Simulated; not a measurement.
**⁸¹Br nuclear quadrupole resonance in HPbBrO**

Cell: an entry of the Crystallography Open Database (COD) whose atoms were relaxed with PBE, the cell held.

```cif
data_HPbBrO
_symmetry_space_group_name_H-M 'Pnma'
_symmetry_Int_Tables_number 62
_cell_length_a 7.3905
_cell_length_b 4.0880
_cell_length_c 10.0209
_cell_angle_alpha 90.000
_cell_angle_beta 90.000
_cell_angle_gamma 90.000
loop_
_atom_site_label
_atom_site_type_symbol
_atom_site_symmetry_multiplicity
_atom_site_Wyckoff_symbol
_atom_site_fract_x
_atom_site_fract_y
_atom_site_fract_z
H H 4 c 0.2940 0.2500 0.3845
Pb Pb 4 c 0.1973 0.2500 0.0861
Br Br 4 c 0.0541 0.7500 0.3212
O O 4 c 0.3763 0.2500 0.4606
```

One atom of each set is listed.

All values are calculated (DFT, PBE, plane waves and PAW, scalar-relativistic, 420 eV cutoff, Γ-centred 3×6×3 k-points, Fermi–Dirac smearing 0.02 eV), not measured.

⁸¹Br: I = 3/2, Q = 257.9 mb (year-2017 value). Static lattice, zero field.

(1) Predict the zero-field ⁸¹Br lines of each site.

(2) And for ⁷⁹Br (I = 3/2, Q = 308.7 mb) on Br?

Results:

(1) For I = 3/2 there is one line, ν = (|C_Q|/2)(1 + η²/3)^½.

```tsv
site	atoms	V_zz (10²¹ V/m²)	C_Q (MHz)	η	line frequencies (MHz)
Br	4	4.03	25.1	0.43	13.0
```

(2) C_Q scales with Q to 30.1 MHz, with lines at 15.5 MHz.

Without spin–orbit coupling the gradients at and beside Pb can be off by some per cent, at some sites by more.

Cost: the run behind this (16 atoms in its input) needed 50 s (wall time) on one thread of Intel Xeon Platinum 8559C (Emerald Rapids). Launch command: `dft run input.yaml --threads 1 --pin off --max-ram 3072MiB --backend cpu --events-out ev --progress --plain --runs-dir out`. The host was shared, so the time is rough. The program was a development build.
